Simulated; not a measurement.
ZnCdSe2, 4 atoms in the cell. Symmetry: P-4m2, No. 115, tetragonal system. Conventional cell: a = 4.150 Å, b = 4.150 Å, c = 5.962 Å, α = 90.00°, β = 90.00°, γ = 90.00°. Cd (site symmetry -4m2) has 4 Se at 2.64 Å as nearest neighbours. Se (site symmetry 2mm) is surrounded by 2 Zn at 2.47 Å and 2 Cd at 2.64 Å. Zn (site symmetry -4m2) has 4 Se at 2.47 Å as nearest neighbours. The cell comes from a database or a generator and needn't be the stable form of this composition.

* Program: an electronic-structure code
* Task: single point
* Functional: HSE06 form with a typed share of exact exchange
* Potentials or basis: built-in PAW
* Cutoff: 420 eV (not typed: the program's choice for these potentials)
* k mesh: 4 × 4 × 3
* Occupations: fermi-dirac, width 0.05 eV
* Spin: no spin polarisation
* Screening (1/Å): 0.2
* Share of exact exchange: 0.3

Potentials or basis: built-in PAW.

The run is started by

```sh
$ dft run input.yaml --threads 2 --pin off --max-ram 5632MiB --backend cpu --events-out ev --progress --plain --runs-dir out
```

Hardware: 2 threads of Intel(R) Xeon(R) Processor @ 2.70GHz (shared host).

Problem. How long does it take, and how much memory?

Solution. It took 66 s on 2 threads of Intel(R) Xeon(R) Processor @ 2.70GHz, with other jobs on the host, peak memory 1.8 GiB. Counts: scf iterations 19, plane waves 1971, k points 12, bands 39.
